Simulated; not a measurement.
AgAu:

```
Au Ag
1.0
     1.45759    0.84154    4.73064
    -1.45759    0.84154    4.73064
     0.00000   -1.68308    4.73064
Au Ag
1 1
Direct
  0.50000 0.50000 0.50000
  0.00000 0.00000 0.00000
```

The cell comes from a database or a generator and needn't be the stable form of this composition.

Base run:

| Quantity | Value |
| --- | --- |
| Program | unnamed code |
| Functional | PBEsol |
| Potentials or basis | all-electron LAPW, scalar-relativistic |
| Cutoff | 242 eV |
| Density cutoff | 968 eV |
| Basis error allowed | 0.001 eV/atom |
| k mesh | 11 × 11 × 11 |
| Occupations | fermi-dirac, width 0.05 eV |
| Spin | no spin polarisation |

Its results: pressure -4.8 GPa.

Question: After a change of settings the same cell gave: pressure -9.3 GPa. Which change was it?
A. k mesh from 11 × 11 × 11 to 8 × 8 × 8
B. functional from PBEsol to LDA
C. functional from PBEsol to r2SCAN

Answer: B.

LDA binds more tightly than PBEsol, so the same cell stands under less pressure.

Not every run made on this cell is shown here.

Wall times with 2 atoms in the input: PBEsol band structure, 45 s; PBEsol single point, 53 s; LDA band structure, 60 s; r2SCAN band structure, 82 s. They ran on one thread of various Arm Neoverse and Intel Xeon processors. This isn't a like-for-like benchmark. The hosts were shared with other jobs. The program was a development build.
